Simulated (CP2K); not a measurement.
TaS2: band structure with PBE

Crystal: TaS2.

```
Ta S
1.0
     6.61529    0.00000    0.00000
     5.77332    3.22968    0.00000
     5.77332    1.50509    2.85754
Ta S
1 2
Direct
  0.16675 0.16675 0.16675
  0.41845 0.41845 0.41845
  0.58181 0.58181 0.58181
```

Measurements of this composition are mostly on another form, of space group No. 194.

```yaml
Program: CP2K 2026.2
Task: band structure
Functional: PBE
Potentials_or_basis: POTENTIAL_UZH Ta GTH-PBE-q13, S GTH-PBE-q6; TZVP-MOLOPT-PBE-GTH basis
Density_cutoff: 6123 eV
k_mesh: 9 × 9 × 9
Occupations: fermi-dirac, width 0.05 eV
Spin: no spin polarisation
SCF_solver: diagonalisation with k points
Quickstep_method: GPW
EPS_DEFAULT: 1.0E-10
EPS_SCF: 1.0E-6
MAX_SCF: 100
SCF_GUESS: ATOMIC
k_points_reduced_by_the_point_group: yes
Mesh_centred_on_Gamma: yes
CHOLESKY: OFF
EPS_EIGVAL: 1.0E-7
MIXING_METHOD: BROYDEN_MIXING
MIXING_ALPHA: 0.4
NBUFFER: 8
NGRIDS: 4
Basis_sets: Ta TZVP-MOLOPT-PBE-GTH-q13, S TZVP-MOLOPT-PBE-GTH-q6
Potentials: Ta GTH-PBE-q13 of POTENTIAL_UZH, S GTH-PBE-q6 of POTENTIAL_UZH
ADDED_MOS: "[15]"
Points_a_segment_of_the_path_NPOINTS: 6
Bands_added_on_the_path: 6
REL_CUTOFF_Ry: 60 Ry
MIXING_BETA_1/bohr: 1.5 1/bohr
CUTOFF_of_the_grids: 450 Ry
```

The pressure is 0.6 GPa and the largest force is 0.155 eV/Å. The band gap on the k mesh is none (metal or under the smearing width). The mulliken charges are Ta +0.03; S -0.02, -0.01 e.

Forces in eV/Å, atoms in the order of the input:
```
Ta  -0.005 -0.001 -0.001
S   -0.143 -0.037 -0.023
S    0.148  0.039  0.023
```

Stress tensor (GPa, compression positive):
```
1.81 0.48 0.29
0.48 0.09 0.08
0.29 0.08 0.01
```

Levels at the corners of the path, in eV from the Fermi level:
```csv
point,band 8,band 9,band 10,band 11,band 12,band 13,band 14,band 15,band 16,band 17
Γ,-2.49,-2.49,-1.39,-1.39,-0.51,0.80,3.22,3.22,3.45,3.45
L,-4.36,-3.92,-2.98,-1.30,-1.26,-0.28,3.65,3.97,4.59,5.13
B1,-4.73,-3.88,-3.51,-2.77,-1.70,0.67,2.38,4.26,4.86,5.81
B,-4.73,-3.88,-3.51,-2.77,-1.70,0.67,2.38,4.26,4.86,5.81
Z,-2.51,-2.51,-2.29,-1.36,-1.36,1.61,3.28,3.28,3.35,3.35
Γ,-2.49,-2.49,-1.39,-1.39,-0.51,0.80,3.22,3.22,3.45,3.45
X,-4.71,-3.92,-3.51,-2.73,-1.73,0.69,2.34,4.26,4.85,5.82
Q,-4.71,-3.92,-3.51,-2.73,-1.73,0.69,2.34,4.26,4.85,5.82
F,-4.48,-3.66,-2.91,-1.75,-1.40,-0.22,3.61,4.01,4.31,5.49
P1,-4.43,-3.73,-2.93,-1.65,-1.37,-0.23,3.61,4.02,4.37,5.39
Z,-2.51,-2.51,-2.29,-1.36,-1.36,1.61,3.28,3.28,3.35,3.35
L,-4.36,-3.92,-2.98,-1.30,-1.26,-0.28,3.65,3.97,4.59,5.13
P,-4.43,-3.73,-2.93,-1.65,-1.37,-0.23,3.61,4.02,4.37,5.39
```

Wall time 91 s on 1 thread of Arm Neoverse V2, with other jobs on the host, peak memory 0.71 GiB.

Caveat: Mulliken charges move with the basis; spin-orbit coupling is left out, which moves the levels of the heavy elements; the basis of atomic orbitals isn't converged, which shifts pressures, moduli and gaps.
